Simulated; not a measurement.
Si3N4: a ladder of calculations

Cell of run 1: a COD entry.

Space group P31c (No. 159); a = 7.7696, c = 5.6318 Å, γ = 120.00°.

```csv
site,Wyckoff,site symmetry,x,y,z
Si1,6c,1,0.0805,0.5093,0.6914
Si7,6c,1,0.2535,0.1693,0.4709
N13,2a,3..,0.0000,0.0000,0.5000
N15,2b,3..,0.3333,0.6667,0.6402
N17,6c,1,0.6570,0.6128,0.4648
N23,6c,1,0.3128,0.3159,0.7356
```

One atom of each set is listed.

Relaxed positions (PBE, cell held):

Si1 (0.0823, 0.5120, 0.6910)
Si7 (0.2535, 0.1675, 0.4841)
N13 (0.0000, 0.0000, 0.4851)
N15 (0.3333, 0.6667, 0.6331)
N17 (0.6557, 0.6101, 0.4639)
N23 (0.3158, 0.3186, 0.7309)

All runs are DFT with the program (plane waves and PAW, scalar-relativistic unless spin–orbit coupling is named, Γ-centred meshes, Fermi–Dirac smearing where given) in this cell.

Run 1: PBE, atoms as given; 420 eV, 4×4×5 k-points, smearing 0.02 eV.
Run 2: PBE, atoms relaxed; 420 eV, 4×4×5 k-points, smearing 0.02 eV.
Run 3: r2SCAN, at the relaxed atoms; 500 eV, 4×4×5 k-points, smearing 0.02 eV.

| run | Si1 V_zz (η) | Si7 V_zz (η) | N23 V_zz (η) |
| --- | --- | --- | --- |
| 1 | 2.22 (0.82) | -3.00 (0.63) | -4.27 (0.05) |
| 2 | ? | ? | ? |
| 3 | 1.57 (0.99) | 0.89 (0.75) | -4.46 (0.11) |

V_zz in 10²¹ V/m²; 3 of the 6 sets of like atoms are followed.

(1) Estimate the row of run 2.

Answers

(1) Si1: 1.54 (1.00); Si7: 0.88 (0.72); N23: -4.43 (0.11). It lies nearest to run 3, from whose tensors on these sites it differs by 0.05 at most (largest principal value of the difference, on N23). Taken one at a time, the positions of the atoms (as given or relaxed) move the tensors on these sites by up to 3.70 (largest principal value of the change, on Si7), the functional (r2SCAN with its higher cutoff) by 0.05 (N23).

The database entry as given showed forces above 3 eV/Å or a pressure above 30 GPa, though relaxing it moves no atom far. In run 1 the atoms aren't at the calculated equilibrium (largest force 3.2 eV/Å). The cell isn't the equilibrium one in run 1 (calculated pressure 5 GPa, with larger principal stresses), and the entry's cell may itself be off.

Timing: 3 timed runs behind this (inputs of 28 atoms) took 60 s to 2.6 min of wall time each, on one thread of Arm Neoverse V2. Launch command: `dft run input.yaml --threads 1 --pin off --max-ram 2560MiB --backend cpu --events-out ev --progress --plain --runs-dir out`. The hosts were shared with other jobs. The program was a development build.
